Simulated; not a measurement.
A 4-atom cell of Sr₂NCl started from a crystallographic database at its r2SCAN geometry, run at 4 levels of theory. (Simulation; no magnetic order is allowed.)

The LDA input:
```yaml
crystal:
  lattice:
    - [1.944256331, 1.1225169161, 7.0339271491]
    - [-1.944256331, 1.1225169161, 7.0339271491]
    - [0.0, -2.2450338322, 7.0339271491]
  atoms:
    - { symbol: Sr, position: [0.2301989624, 0.2301989624, 0.2301989624] }
    - { symbol: Sr, position: [0.7698010376, 0.7698010376, 0.7698010376] }
    - { symbol: "N", position: [0.5, 0.5, 0.5] }
    - { symbol: Cl, position: [0.0, 0.0, 0.0] }
kpoints:
  mp_grid: { grid: [8, 8, 8] }
  band_path:
    path:
      - [0.0, 0.0, 0.0]
      - [0.5, 0.5, 0.5]
      - [0.8163548537, 0.1836451463, 0.5]
      - [0.5, -0.1836451463, 0.1836451463]
      - [0.5, 0.0, 0.0]
      - [0.3418225731, -0.3418225731, 0.0]
      - [0.6581774269, 0.0, 0.3418225731]
      - [0.5, 0.0, 0.5]
      - [0.0, 0.5, 0.5]
    npoints: 1
hamiltonian:
  xc: lda
scf:
  occupations: { method: fixed }
  n_extra_bands: 5
output:
  forces: true
  stress: true
  eigenvalues: true
```

Main results, then, where recorded, the levels near the gap in eV from the Fermi energy (columns number the bands from 0), one row a point of the path (Γ, T, H₂, H₀, L, S₀, S₂, F, F):
```
Crystal: 4 atoms, lattice volume = 92.108 Å³
Symmetry: 12 space group operations
Space group: R-3m (ITA 166)
```
```
Basis set: ecut = 420 eV, 1823 PW (Γ), FFT grids on a1−a3, a2−a3, a3
k-points: 65 of 512
SCF 1 converged in 7 iterations: F = -8312.758852 eV  dr2 = 8.24e-9
Free energy (F): -8312.758852 eV
Fermi energy:    7.175453 eV
--- Forces (eV/Å), atoms counted from 1 ---
  atom   1  Sr      0.00000      0.00000    -0.08416
  atom   2  Sr      0.00000      0.00000      0.08416
  atom   3  N       0.00000      0.00000      0.00000
  atom   4  Cl      0.00000      0.00000      0.00000
--- Stress (GPa, compression-positive) ---
       -3.767706       0.000000       0.000000
        0.000000      -3.767706       0.000000
        0.000000       0.000000      -3.638663
  P = ⅓ Tr σ = -3.7247 GPa (-37.247 kbar)
```
```tsv
band_12	band_13	band_14	band_15	band_16	band_17	band_18
-3.654	-0.917	-0.176	-0.176	1.864	3.485	4.273
-3.636	-1.429	-0.272	-0.272	2.897	3.732	4.432
-4.515	-0.498	-0.388	-0.047	3.438	3.541	4.550
-4.515	-0.498	-0.388	-0.047	3.438	3.541	4.550
-3.959	-1.120	-0.059	-0.058	2.587	3.555	4.570
-4.517	-0.457	-0.420	-0.049	3.458	3.650	4.400
-4.517	-0.457	-0.420	-0.049	3.458	3.650	4.400
-3.980	-0.812	-0.012	0.000	1.793	3.876	5.076
-3.980	-0.812	-0.012	0.000	1.793	3.876	5.076
```

LDA gives a direct gap of 1.79 eV at F.

PBE+SOC. Against the first input these blocks differ (the band path and keys that only write files left aside):
```yaml
hamiltonian:
  xc: pbe
scf:
  occupations: { method: fixed }
  n_extra_bands: 10
magnetization:
  noncollinear: true
  spin_orbit: true
```

```
Basis set: ecut = 420 eV, 1823 PW (Γ), FFT grids on a1−a3, a2−a3, a3
k-points: 65 of 512
SCF 1 converged in 10 iterations: F = -8558.869373 eV  dr2 = 2.33e-8
Free energy (F): -8558.869373 eV
Fermi energy:    7.567177 eV
--- Forces (eV/Å), atoms counted from 1 ---
  atom   1  Sr      0.00000      0.00000      0.01810
  atom   2  Sr      0.00000      0.00000    -0.01810
  atom   3  N       0.00000      0.00000      0.00000
  atom   4  Cl      0.00000      0.00000      0.00000
--- Stress (GPa, compression-positive) ---
        0.889018       0.000000       0.000000
        0.000000       0.889018       0.000000
        0.000000       0.000000       1.149103
  P = ⅓ Tr σ = 0.9757 GPa (9.757 kbar)
```
```tsv
band_24	band_25	band_26	band_27	band_28	band_29	band_30	band_31	band_32	band_33	band_34	band_35	band_36	band_37
-3.760	-3.760	-0.920	-0.920	-0.197	-0.197	-0.181	-0.181	2.037	2.037	3.623	3.623	4.332	4.332
-3.743	-3.743	-1.388	-1.388	-0.284	-0.284	-0.273	-0.273	3.105	3.105	3.810	3.810	4.516	4.516
-4.625	-4.625	-0.499	-0.499	-0.389	-0.389	-0.063	-0.063	3.514	3.514	3.638	3.638	4.606	4.606
-4.625	-4.625	-0.499	-0.499	-0.389	-0.389	-0.063	-0.063	3.514	3.514	3.638	3.638	4.606	4.606
-4.092	-4.092	-1.090	-1.090	-0.095	-0.095	-0.052	-0.052	2.657	2.657	3.701	3.701	4.657	4.657
-4.627	-4.627	-0.463	-0.463	-0.415	-0.415	-0.066	-0.066	3.538	3.538	3.747	3.747	4.454	4.454
-4.627	-4.627	-0.463	-0.463	-0.415	-0.415	-0.066	-0.066	3.538	3.538	3.747	3.747	4.454	4.454
-4.112	-4.112	-0.810	-0.810	-0.048	-0.048	0.000	0.000	1.895	1.895	4.005	4.005	5.247	5.247
-4.112	-4.112	-0.810	-0.810	-0.048	-0.048	0.000	0.000	1.895	1.895	4.005	4.005	5.247	5.247
```

The PBE+SOC gap is direct at F: 1.89 eV. At this geometry PBE+SOC finds +0.98 GPa, compression counted positive: its own equilibrium volume is larger.

Q: In the first input these blocks are replaced (the band path and keys that only write files left aside):
```yaml
hamiltonian:
  xc: r2scan
```
What comes out?

A:
```
Basis set: ecut = 500 eV, 2335 PW (Γ), FFT grids on a1−a3, a2−a3, a3
k-points: 65 of 512
SCF 1 converged in 7 iterations: F = -8585.293654 eV  dr2 = 3.19e-8
Free energy (F): -8585.293654 eV
Fermi energy:    7.441033 eV
--- Forces (eV/Å), atoms counted from 1 ---
  atom   1  Sr      0.00000      0.00000    -0.00152
  atom   2  Sr      0.00000      0.00000      0.00152
  atom   3  N       0.00000      0.00000      0.00000
  atom   4  Cl      0.00000      0.00000      0.00000
--- Stress (GPa, compression-positive) ---
       -0.001887       0.000000       0.000000
        0.000000      -0.001887       0.000000
        0.000000       0.000000      -0.002482
  P = ⅓ Tr σ = -0.0021 GPa (-0.021 kbar)
```
```tsv
band_12	band_13	band_14	band_15	band_16	band_17	band_18
-4.119	-0.907	-0.179	-0.179	2.526	3.955	4.748
-4.105	-1.331	-0.264	-0.264	3.477	4.298	4.972
-4.961	-0.455	-0.354	-0.054	3.926	3.984	5.055
-4.961	-0.455	-0.354	-0.054	3.926	3.984	5.055
-4.423	-1.029	-0.060	-0.051	3.036	4.017	5.113
-4.962	-0.418	-0.382	-0.056	3.928	4.123	4.889
-4.962	-0.418	-0.382	-0.056	3.928	4.123	4.889
-4.440	-0.773	-0.019	0.000	2.208	4.409	5.752
-4.440	-0.773	-0.019	0.000	2.208	4.409	5.752
```
With r2SCAN the gap is 2.21 eV and direct, at F. The mean stress is close to zero (0.00 GPa).

Q: Another run on the same cell gave
```
Basis set: ecut = 420 eV, 1823 PW (Γ), FFT grids on a1−a3, a2−a3, a3
k-points: 32 of 216
SCF 1 stopped early in 2 iterations: F = -8557.635650 eV  dr2 = 1.33e-4
SCF 2 stopped early in 7 iterations: F = -8563.364734 eV  dr2 = 4.59e-7
hybrid outer 1: dexx = +1.028e-2 eV, tail = 1.01e-5 eV
SCF 3 converged in 4 iterations: F = -8563.364739 eV  dr2 = 1.22e-9
hybrid outer 2: dexx = +1.716e-7 eV, tail = 6.58e-9 eV, Δε = 1.56e-3 eV, ΔF = 4.86e-3 eV/Å
Free energy (F): -8563.364739 eV
Fermi energy:    6.903822 eV
--- Forces (eV/Å), atoms counted from 1 ---
  atom   1  Sr      0.00000      0.00000    -0.11842
  atom   2  Sr      0.00000      0.00000      0.11842
  atom   3  N       0.00000      0.00000      0.00000
  atom   4  Cl      0.00000      0.00000      0.00000
--- Stress (GPa, compression-positive) ---
       -0.116720       0.000000       0.000000
        0.000000      -0.116720       0.000000
        0.000000       0.000000      -0.040737
  P = ⅓ Tr σ = -0.0914 GPa (-0.914 kbar)
```
```tsv
band_12	band_13	band_14	band_15	band_16	band_17	band_18
-4.185	-0.918	-0.167	-0.167	3.038	4.700	5.570
-4.168	-1.382	-0.252	-0.252	4.130	4.907	5.720
-5.051	-0.524	-0.408	-0.027	4.658	4.741	5.850
-5.051	-0.524	-0.408	-0.027	4.658	4.741	5.850
-4.503	-1.113	-0.053	-0.049	3.764	4.757	5.852
-5.052	-0.484	-0.440	-0.029	4.669	4.873	5.678
-5.052	-0.484	-0.440	-0.029	4.669	4.873	5.678
-4.522	-0.851	-0.009	0.000	2.919	5.083	6.404
-4.522	-0.851	-0.009	0.000	2.919	5.083	6.404
```
Which level of theory and mesh gave it?

A: It is HSE06, judged by the exchange loop and the size of the gap (a near hybrid could fit too), on 6×6×6; the blocks that differ from the first input, but for the band path:
```yaml
kpoints:
  mp_grid: { grid: [6, 6, 6] }
hamiltonian:
  xc: hse06
```
The HSE06 gap is direct at F: 2.92 eV. The mean stress, -0.1 GPa, is small, and the program warns that its thresholds are loose for a hybrid's stress.

The hybrids run on coarser meshes, which limits their stresses and small splittings of levels.

Totals of different functionals, or with and without spin-orbit coupling, can't be compared.

Only the levels marked +SOC include spin-orbit coupling.

Timing: 7 timed runs behind this (inputs of 4 atoms) took 3.5 s to 2.9 min of wall time each (median 15 s), on 2 threads of Arm Neoverse V2. Among them: LDA single point, 3.5 s; PBE band structure, 4.8 s; r2SCAN single point, 10 s; PBE relaxation, 15 s; r2SCAN relaxation, 52 s; HSE06 single point, 2.9 min. Launch command: `dft run input.yaml --threads 2 --pin off --max-ram 2211MiB --backend cpu --events-out ev --progress --plain --runs-dir out`. The times give a sense of scale, and aren't a controlled comparison. The hosts were shared, so the times are rough. The program was a development build.
